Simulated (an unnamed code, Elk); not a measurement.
**LaSb: Fourier components of the all-electron density**

```xyz
2
Lattice="0.0000 3.2812 3.2812 3.2812 0.0000 3.2812 3.2812 3.2812 0.0000" Properties=species:S:1:pos:R:3 pbc="T T T"
La    0.0000    0.0000    0.0000
Sb    3.2812    3.2812    3.2812
```

Atoms are numbered in the order listed.

Structure from Materials Project entry mp-1065 (possibly hypothetical), not relaxed further.

No spin–orbit coupling, which matters for the heavy atoms here.

Theory: DFT, PBE, all-electron APW+lo, Dirac cores, scalar-relativistic bands (Elk 11.2.3 with local patches).

Sampling and basis: a Γ-centred 9×9×9 k mesh, Fermi–Dirac smearing of 0.0816 eV, R·Kmax = 8 on the mean sphere radius, lmax = 10, no spin polarisation; local orbitals for empty d or f shells were added to the species files; the unnamed code's LAPW agrees with Elk's plain run of this crystal in finding no gap (where the two part, Elk's levels and gaps are left out).

|F| is in electrons for the cell listed above (2 atoms), for atoms at rest (no thermal factor, no anomalous dispersion); h k l refer to that cell's reciprocal vectors, one member of each set of equal d and |F|.

```csv
h k l,count,d (Å),sin θ/λ (1/Å),F modulus (e)
1 1 1,8,3.7888,0.132,4.45
0 1 1,6,3.2812,0.152,?
1 2 1,12,2.3202,0.216,84.18
0 1 2,24,1.9786,0.253,4.15
2 0 0,8,1.8944,0.264,78.46
2 2 0,6,1.6406,0.305,74.28
3 1 1,24,1.5055,0.332,3.70
1 -1 -2,24,1.4674,0.341,70.58
2 3 3,24,1.3395,0.373,67.50
3 1 3,24,1.2629,0.396,3.67
0 0 3,8,1.2629,0.396,3.63
0 2 -2,12,1.1601,0.431,?
4 1 2,48,1.1092,0.451,3.69
1 -3 0,24,1.0937,0.457,60.50
3 3 0,6,1.0937,0.457,60.51
4 1 3,24,1.0376,0.482,58.64
4 1 0,24,1.0008,0.500,3.72
4 2 0,24,0.9893,0.505,56.95
4 0 0,8,0.9472,0.528,55.41
0 3 4,24,0.9189,0.544,3.69
3 -2 0,24,0.9189,0.544,3.69
3 5 2,24,0.9100,0.549,54.00
1 5 2,48,0.8769,0.570,52.69
1 0 -4,24,0.8543,0.585,3.61
4 -1 2,48,0.8543,0.585,3.61
0 4 4,6,0.8203,0.610,50.35
2 2 -3,24,0.8017,0.624,?
5 4 5,24,0.7958,0.628,49.32
4 -1 3,24,0.7958,0.628,49.31
3 0 -3,12,0.7734,0.647,48.34
```

(1) Fill in the row 0 2 -2.

(2) Fill in the row 2 2 -3.

(3) Fill in the row 0 1 1.

(4) What is F(000)?

Answers

(1) |F| = 62.56 e.

(2) |F| = 3.49 e.

(3) |F| = 92.44 e.

(4) The number of electrons in the cell, 108.

Wall times with 2 atoms in the input: unnamed code, 19 s on one thread (processor not recorded). Some hosts were shared with other jobs. The unnamed code was a development build.
